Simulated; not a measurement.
HfOs:

```
Os Hf
1.0
     3.23900    0.00000    0.00000
     0.00000    3.23900    0.00000
     0.00000    0.00000    3.23900
Os Hf
1 1
Direct
  0.50000 0.50000 0.50000
  0.00000 0.00000 0.00000
```

Base run:

```yaml
Program: an electronic-structure code
Functional: RPBE
Potentials_or_basis: all-electron LAPW, scalar-relativistic
Cutoff: 272 eV (chosen from the basis error)
Basis_error_allowed: 0.001 eV/atom
k_mesh: 8 × 8 × 8
Occupations: gaussian, width 0.1 eV
Spin: no spin polarisation
```

Its results: band gap on the k mesh none (metal or under the smearing width); pressure 8.3 GPa.

The run is repeated on the same cell with these changes: functional from RPBE to LDA. What comes out?

Band gap on the k mesh none (metal or under the smearing width); pressure -8.5 GPa.

LDA binds more tightly than RPBE, so the same cell stands under less pressure.

Wall-clock times with 2 atoms in the input: LDA single point, 21 s; RPBE single point, 23 s. They ran on one thread of Intel Xeon at 2.7 GHz. The times give a sense of scale, and aren't a controlled comparison. The hosts were shared with other jobs. The program was a development build.
